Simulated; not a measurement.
Cell and atoms are relaxed with the symmetry kept. Start:

Space group R-3m:H (No. 166). a = 4.748 Å, b = 4.748 Å, c = 14.740 Å, α = 90.00°, β = 90.00°, γ = 120.00°
```tsv
atom	site	symmetry	x	y	z
Li	3a	-3m	0.0000	0.0000	0.0000
Li	6c	3m	0.3333	0.6667	0.0657
In	6c	3m	0.6667	0.3333	0.1279
```

Method: DFT PBE, scalar-relativistic, plane waves, PAW.

Settings: cutoff 420 eV, Γ-centred mesh 9×9×9 on the computed 5-atom cell, Gaussian smearing of 0.10 eV; no spin polarisation.

Question: What does it relax to?

Answer: The volume increases by 0.07 Å³/atom to 19.25 Å³/atom, and the energy falls by 4.0 meV/atom. Final structure:
```yaml
crystal:
  lattice:
    - [2.38436, 1.37661, 4.88733]
    - [-2.38436, 1.37661, 4.88733]
    - [0.00000, -2.75323, 4.88733]
  atoms:
    - { symbol: Li, position: [0.00000, 0.00000, 0.00000] }
    - { symbol: Li, position: [0.40438, 0.40438, 0.40438] }
    - { symbol: Li, position: [0.59562, 0.59562, 0.59562] }
    - { symbol: In, position: [0.79156, 0.79156, 0.79156] }
    - { symbol: In, position: [0.20844, 0.20844, 0.20844] }
```

Cost: 1 run of about 2.1 core-minutes, on Intel Xeon Platinum 8175M (Skylake/Cascade Lake) (shared hosts).